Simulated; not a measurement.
A first try at a point defect in a supercell of NaHF₂, space group R-3m, using the program through its Python package.

Script `run_defect.py`:
```python
"""Point defect (vacancy) in NaHF2."""

import dft as az
import numpy as np

lattice = az.Lattice.of(
    (1.737, 1.00285742, 4.58333333),
    (-1.737, 1.00285742, 4.58333333),
    (0.0, -2.00571484, 4.58333333),
)
sites = [
    ("Na", (0.0, 0.0, 0.0)),
    ("H", (0.5, 0.5, 0.5)),
    ("F", (0.4176, 0.4176, 0.4176)),
    ("F", (0.5824, 0.5824, 0.5824)),
]
structure = az.Crystal(lattice=lattice)
for symbol, position in sites:
    structure = structure.atom(symbol, position)
host = structure.supercell(2, 2, 1)
defective = host.vacancy("F", at=(0.5824, 0.5824, 0.5824))

def with_settings(structure):
    return (
        structure.calculation()
        .functional("r2SCAN")
        .pseudopotentials("paw")
        .basis(600)
        .kpoints(2, 2, 4)
        .occupations("fermi_dirac", width=0.02)
        .band_table()
    )


perfect = with_settings(host).run(nproc=4, threads=1).report
job = with_settings(defective).forces()
res = job.run(threads=1)
r = res.report

n_host, n_defect = len(perfect["lattice"]["sites"]), len(r["lattice"]["sites"])
print(f"perfect cell: {n_host} atoms, F = {perfect['free_energy_ev']:.4f} eV")
print(f"defect cell:  {n_defect} atoms, F = {r['free_energy_ev']:.4f} eV")
# chemical potentials are still to be added to this difference
print(f"difference {r['free_energy_ev'] - perfect['free_energy_ev']:.4f} eV (no chemical potentials)")

for label, run in (("perfect", perfect), ("defect", r)):
    levels, filled = np.array(run["eigenvalues_ev"][0]), np.array(run["occupations"][0])
    top = int(np.argmin(np.abs(levels - run["fermi_energy_ev"])))
    window = slice(max(top - 3, 0), top + 4)
    print(label, "levels near E_F at the first k-point:", ", ".join(f"{e - run['fermi_energy_ev']:.2f} ({f:.2f})" for e, f in zip(levels[window], filled[window])))

pull = np.linalg.norm(r["forces_ev_ang"], axis=1)
for atom in np.argsort(-pull)[:5]:
    print(f"force on {res.lattice.sites[atom].symbol}{atom}: {pull[atom]:.3f} eV/A")
```

Output of `python run_defect.py`:
```text
Traceback (most recent call last):
  File "run_defect.py", line 35, in <module>
    perfect = with_settings(host).run(nproc=4, threads=1).report
              ~~~~~~~~~~~~~~~~~~~~~~~^^^^^^^^^^^^^^^^^^^^
TypeError: Calculation.run() got an unexpected keyword argument 'nproc'
```

Find the fault and give the corrected script.

The fault: run() has no such keyword. Mended:

```diff
--- before
+++ after
@@ -34,3 +34,3 @@
 
-perfect = with_settings(host).run(nproc=4, threads=1).report
+perfect = with_settings(host).run(threads=1).report
 job = with_settings(defective).forces()
```

The mended script runs so:

```console
$ python run_defect.py
perfect cell: 16 atoms, F = -12511.3075 eV
defect cell:  15 atoms, F = -11697.5176 eV
difference 813.7899 eV (no chemical potentials)
perfect levels near E_F at the first k-point: -4.09 (2.00), -3.98 (2.00), -3.93 (2.00), 3.85 (0.00), 8.12 (0.00), 8.12 (0.00), 8.71 (0.00)
defect levels near E_F at the first k-point: -6.44 (2.00), -6.36 (2.00), -6.32 (2.00), -0.71 (2.00), 3.09 (0.00), 5.07 (0.00), 5.12 (0.00)
force on F2: 0.700 eV/A
force on H1: 0.652 eV/A
force on F5: 0.250 eV/A
force on F9: 0.250 eV/A
force on Na3: 0.232 eV/A
```

Notes:
- Absolute energies stand on the zero of these potentials, so only differences at equal settings mean something. A total without «per atom» is that of the whole cell that was run.
- The cell holds an odd number of electrons and is run without spin, so a magnetic state may lie lower.
- Extra carriers fill band states at a few k-points, so forces and energy hang on the mesh.
- The atoms stand at ideal sites; relaxing them can change energy and levels by an eV or more.
- The difference holds no chemical potentials.
- Each cell's levels count from its own Fermi level and aren't aligned; one k-point can hide that the defect cell is metallic.
- The structure is a deposited one; some such entries were measured under pressure or heat, so a shift against it needn't be the functional's error alone.
- Gaps and levels are Kohn-Sham values on a finite set of k-points.
- The supercell is small, so the defect meets its images and the energies aren't those of an isolated defect; a partly filled defect level may also lower its energy by spin or distortion. For a charged cell the difference holds no correction, alignment or term for the electrons' reservoir.
- Timing: 52 s on 1 thread of Arm Neoverse V2, on a shared host, peak memory 1.1 GiB.
